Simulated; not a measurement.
**SrH4N2: Field gradients at the nuclei**

The cell is a Materials Project structure (computed, not necessarily an observed phase).

```yaml
crystal:
  lattice:
    - [-2.73374, 2.73374, 5.49782]
    - [2.73374, -2.73374, 5.49782]
    - [2.73374, 2.73374, -5.49782]
  atoms:
    - { symbol: Sr, position: [0.75000, 0.25000, 0.50000] }
    - { symbol: Sr, position: [0.00000, 0.00000, 0.00000] }
    - { symbol: H, position: [0.45411, 0.10121, 0.64710] }
    - { symbol: H, position: [0.45411, 0.80701, 0.35290] }
    - { symbol: H, position: [0.29589, 0.44299, 0.14710] }
    - { symbol: H, position: [0.29589, 0.14879, 0.85290] }
    - { symbol: H, position: [0.89879, 0.54589, 0.35290] }
    - { symbol: H, position: [0.19299, 0.54589, 0.64710] }
    - { symbol: H, position: [0.55701, 0.70411, 0.85290] }
    - { symbol: H, position: [0.85121, 0.70411, 0.14710] }
    - { symbol: N, position: [0.98815, 0.48815, 0.50000] }
    - { symbol: N, position: [0.76185, 0.76185, 0.00000] }
    - { symbol: N, position: [0.51185, 0.01185, 0.50000] }
    - { symbol: N, position: [0.23815, 0.23815, 0.00000] }
```

Atoms are numbered from 1 in the order listed; like atoms form one site, named after its first atom.

Method: Kohn–Sham DFT, PBE, plane waves and PAW, scalar-relativistic, 420 eV cutoff, Γ-centred 7×7×7 k-points, Fermi–Dirac smearing 0.02 eV.

C_Q = eQV_zz/h, which is 24.18 MHz for Q = 1 b and V_zz = 10²¹ V/m²; η = (V_xx − V_yy)/V_zz.

⁸⁷Sr: I = 9/2, Q = 305.0 mb; ²H: I = 1, Q = 2.858 mb; ¹⁴N: I = 1, Q = 20.44 mb. Quadrupole moments are those of Pyykkö's year-2017 table.

```csv
site,atoms (order as listed),first shell,V_zz (10²¹ V/m²),η,C_Q (MHz)
Sr,"1, 2",6 N at 2.62–2.74 Å,-3.92,0.00,-28.9
H,"3, 4, 5, 6, 7, 8, …",1 N at 1.02 Å,3.79,0.09,0.262
N,"11, 12, 13, 14","2 H at 1.02 Å, angle 103°; also 3 Sr at 2.62–2.74 Å",-7.27,0.82,-3.59
```

An axis of threefold or higher order runs through Sr, so V_zz lies along it and η is zero. At H V_zz points along its bond to N (within 2°).

Without spin–orbit coupling (the program notes it for Sr) the gradients can shift by some per cent, and by up to a factor of two, as the program warns.

Hardware: 1 thread of Arm Neoverse V1 (aarch64; 8 cores open to the job, memory cap 2.5 GiB, no GPU), a shared host with a load of 0.7 a core. Wall time 20 s, CPU time 20 s, peak memory 0.52 GiB.
